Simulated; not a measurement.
# ScTe: convergence with k mesh

Input of the first run (k mesh 2 × 2 × 2); the others differ in this setting and in those tied to it:

input.yaml

```yaml
crystal:
  lattice:
    - [4.122, 0.0, 0.0]
    - [-2.061, 3.5697567144, 0.0]
    - [0.0, 0.0, 6.735]
  atoms:
    - { symbol: Te, position: [0.66142, 0.33105, 0.755446] }
    - { symbol: Te, position: [0.335196, 0.666073, 0.250361] }
    - { symbol: Sc, position: [0.002572, -0.007871, 0.493404] }
    - { symbol: Sc, position: [0.010679, 0.015717, 0.002981] }
hamiltonian:
  xc: pbe
  pseudopotentials: { kind: paw }
kpoints:
  mp_grid: { grid: [2, 2, 2] }
scf:
  occupations: { method: fermi_dirac, width: 0.1 }
output:
  forces: true
  stress: true
  eigenvalues: true
```

Potentials or basis: built-in PAW.

Run with:

```console
$ dft run input.yaml --threads 2 --pin off --max-ram 5632MiB --backend cpu --events-out ev --progress --plain --runs-dir out
```

The cell isn't the ideal one: atoms moved at random, drawn with an rms of 0.05 Å.

Hardware: 2 threads of Intel(R) Xeon(R) Processor @ 2.50GHz (Skylake/Cascade Lake), with other jobs on the host.

```
     k mesh  energy less the tightest run, at zero smearing (meV/atom)  pressure (GPa)  largest force (eV/Å)  SCF cycles  CPU time (s)  peak memory (GiB)
  2 × 2 × 2                                                     115.87            4.53                 0.397           7           3.6               0.38
  3 × 3 × 2                                                     -17.34            3.16                 0.564           6           5.3               0.36
  4 × 4 × 2                                                       6.43            3.31                 0.511           7           9.6               0.37
  4 × 4 × 3                                                       5.58            3.42                 0.520           7            12               0.39
  6 × 6 × 3                                                       0.16            3.28                 0.492           7            25               0.45
  7 × 7 × 4                                                      -3.87            3.18                 0.511           7            44               0.53
  9 × 9 × 5                                                       1.31            3.24                 0.500           7            83               0.74
10 × 10 × 6                                                      -0.06            3.23                 0.500           7           130               0.93
12 × 12 × 7                                                       0.00            3.23                 0.501           7           230                1.3
```

Against the tightest run, the energy stays within 1 meV/atom from 10 × 10 × 6 on; the pressure stays within 0.1 GPa from 6 × 6 × 3 on; the largest force stays within 0.005 eV/Å from 9 × 9 × 5 on. Meshes of other sizes hit other points, so gaps and Fermi surfaces needn't settle smoothly. The tightest run that finished is the yardstick and may itself not be fully converged.

Spin-orbit coupling is left out, which matters for the levels of Te.
